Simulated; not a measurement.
NaCuO$_{2}$, a database entry at a rescaled volume

```
Na O Cu
1.0
     6.33551    0.00000    0.00000
     6.28186   -1.37031   -5.23081
     6.28186    1.37031   -5.23081
Na O Cu
2 4 2
Direct
  0.25000 0.25000 0.25000
  0.75000 0.75000 0.75000
  0.22205 0.11135 0.11135
  0.72205 0.61135 0.61135
  0.27795 0.38865 0.38865
  0.77795 0.88865 0.88865
  0.00000 0.00000 0.00000
  0.50000 0.50000 0.50000
```

Method: r2SCAN, with U = 3.05 eV and J = 0.42 eV on Cu d (all-electron-ortho-atomic projectors), collinear spin; PAW, plane waves to 500 eV, 5×7×7 Γ-centred mesh, gaussian occupations (width 0.2932 eV), atoms fixed.

The state carries no moments; the state need not be the lowest.

Problem. Where is the largest force?

Solution. The largest is on O6 (and as large on other atoms): 0.09 eV/Å, components (-0.04, 0.00, 0.08). It makes 120° with the line to a nearest neighbour, Cu8 at 1.83 Å.

Problem. Which orbitals make up the band edges?

Solution. Within 0.7 eV of the edges, the states project mainly on O p (76 %) and Cu d (21 %) below the gap and on O p (57 %) and Cu d (37 %) above it.

Problem. What is the band gap?

Solution. The gap is 0.96 eV, indirect or between spins (the least direct gap found is 1.33 eV). A semilocal functional usually gives too small a gap.

Problem. What does the stress say?

Solution. The pressure is -0.5 GPa (compression positive), so with the atoms held at these fractions the cell would first shrink.

Origin: a database entry at a rescaled volume. Caveats: the input typed no starting moments; wide smearing.

The run behind this (8 atoms in its input) took 90 s on one thread of Intel Xeon 6975P-C (Granite Rapids), with a peak memory of 2 GiB. The command was `dft run input.yaml --threads 1 --pin off --max-ram 2560MiB --backend cpu --events-out ev --progress --plain --runs-dir out`. The host was shared, so the time is rough. The program was a development build.
